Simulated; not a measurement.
Space group Ama2 (No. 40). a = 6.104 Å, b = 5.515 Å, c = 5.425 Å, α = 90.00°, β = 90.00°, γ = 90.00°
```json
{"atom": "Li", "site": "4a", "symmetry": "..2", "x": "0.5000", "y": "0.0000", "z": "0.5032"}
{"atom": "H", "site": "4b", "symmetry": "m..", "x": "0.2500", "y": "0.5655", "z": "0.5564"}
{"atom": "S", "site": "4b", "symmetry": "m..", "x": "0.7500", "y": "0.7637", "z": "0.2375"}
```

Equation of state of this LiHS structure (not necessarily the ground state), with shape and atoms relaxed at each volume where symmetry leaves them free. These are results of DFT PBEsol, scalar-relativistic, plane waves, PAW, not measurements.

Settings: cutoff 420 eV, Γ-centred mesh 4×6×6 on the computed 6-atom cell, Gaussian smearing of 0.02 eV; no spin polarisation.

```tsv
V (Å³/atom)	E − E(largest V) (meV/atom)	P (GPa)	gap on mesh (eV)
13.394	9.04	3.54	3.23
13.850	0.97	2.61	3.12
14.307	-4.95	1.61	3.16
14.763	-8.24	0.74	3.20
15.220	-9.25	-0.01	3.23
15.677	-8.29	-0.64	3.26
16.133	-5.68	-1.18	3.27
16.742	0.00	-1.78	3.29
```

Task: Fit a third-order Birch–Murnaghan equation to E(V).

Result: V0 = 15.24 Å³/atom, B0 = 23 GPa, B0' = 2.7.

The gaps are read on the mesh, which can miss the band edges, so they can be too wide.

Cost: 8 runs of about 1.9 core-minutes in all, on Intel Xeon 6975P-C (Granite Rapids) (shared hosts).